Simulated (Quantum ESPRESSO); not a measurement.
AlAs:

```
As Al
1.0
     0.00000    2.83040    2.83040
     2.83040    0.00000    2.83040
     2.83040    2.83040    0.00000
As Al
1 1
Direct
  0.75000 0.75000 0.75000
  0.00000 0.00000 0.00000
```

Base run:

```yaml
Program: Quantum ESPRESSO 7.5
Functional: WC
Potentials_or_basis: PseudoDojo 0.4.1 SR PBE standard
Cutoff: 1143 eV
Density_cutoff: 4572 eV
k_mesh: 6 × 6 × 6, shifted
Occupations: fermi-dirac, width 0.05 eV
Spin: no spin polarisation
```

Its results: pressure 0.7 GPa; electronic dielectric tensor (diagonal) 9.44.

Question: After a change of settings the same cell gave: pressure -1.5 GPa; electronic dielectric tensor (diagonal) 9.55. Which change was it?
A. functional from WC to AM05
B. functional from WC to LDA; potentials or basis from PseudoDojo 0.4.1 SR PBE standard to PseudoDojo 0.4.1 SR LDA standard; cutoff from 1143 eV to 1088 eV; density cutoff from 4572 eV to 4354 eV
C. functional from WC to PBEsol; potentials or basis from PseudoDojo 0.4.1 SR PBE standard to PseudoDojo 0.4.1 SR PBEsol standard
D. functional from WC to BLYP

Answer: B.

Caveats: the potentials were made for another functional, which shifts forces and pressure (some runs).

Runs at the PBE level aren't shown here.

Cost: 5 timed runs behind this (inputs of 2 atoms) took 13 to 14 min of wall time each (median 14 min), on one thread of Intel Xeon at 2.5 GHz (Skylake/Cascade Lake). The hosts were shared with other jobs, which can slow a run.
